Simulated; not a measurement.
## Is this TiRh structure a true minimum?

It was relaxed at this level from a Materials Project cell.

Theory: DFT PBE, scalar-relativistic, plane waves, PAW. Plane waves to 420 eV, a k mesh through Γ of 18×18×18 on the computed 2-atom cell and Gaussian smearing (0.10 eV); no spin polarisation.

The cell below (2 atoms, space group Pm-3m (No. 221)) is relaxed within its symmetry.

```
Ti Rh
1.0
     3.10981    0.00000    0.00000
     0.00000    3.10981    0.00000
     0.00000    0.00000    3.10981
Ti Rh
1 1
Direct
  0.50000 0.50000 0.50000
  0.00000 0.00000 0.00000
```

For the test a repeat of it with 4 atoms (edges 3.11, 3.11, 6.22 Å) was strained at random (σ = 1.5 % a component), the atoms were moved at random (σ = 0.10 Å), and all was relaxed again on a coarse 8×8×4 mesh (in the run’s order of axes) with 0.20 eV smearing, with no symmetry imposed.

Problem. Is the structure stable against such a distortion?

Solution. It doesn't return. The energy falls by 4 meV/atom on that mesh, the volume changes by -0.1 %, and the end has space group P4/mmm (No. 123) at a loose tolerance. Relaxed again on an 18×18×18 mesh with 0.10 eV smearing, the new structure lies 7 meV/atom below the first (mesh in the axes of the run's cell; the cell below is made exact in the group named). Space group P4/mmm (No. 123), tetragonal, a = 3.182 Å, c = 2.968 Å. Ti has 8 Rh at 2.70 Å, 2 Ti at 2.97 Å and 4 Ti at 3.18 Å; Rh is surrounded by 8 Ti at 2.70 Å, 2 Rh at 2.97 Å and 4 Rh at 3.18 Å.

```cif
data_structure
_symmetry_space_group_name_H-M 'P4/mmm'
_symmetry_Int_Tables_number 123
_cell_length_a 3.1822
_cell_length_b 3.1822
_cell_length_c 2.9684
_cell_angle_alpha 90.000
_cell_angle_beta 90.000
_cell_angle_gamma 90.000
_cell_volume 30.06
loop_
_atom_site_label
_atom_site_type_symbol
_atom_site_symmetry_multiplicity
_atom_site_Wyckoff_symbol
_atom_site_fract_x
_atom_site_fract_y
_atom_site_fract_z
_atom_site_occupancy
Ti1 Ti 1 d 0.50000 0.50000 0.50000 1
Rh1 Rh 1 a 0.00000 0.00000 0.00000 1
```

Wall times, where recorded: PBE single point (4 atoms), 4.8 s; PBE cell relaxation (3 runs, 2 to 4 atoms), 34 s to 3.3 min each. They ran on one thread of Arm Neoverse V1. Launch command: `dft run input.yaml --threads 1 --pin off --max-ram 2560MiB --backend cpu --events-out ev --progress --plain --runs-dir out`. This isn't a like-for-like benchmark. The hosts were shared with other jobs. The program was a development build.
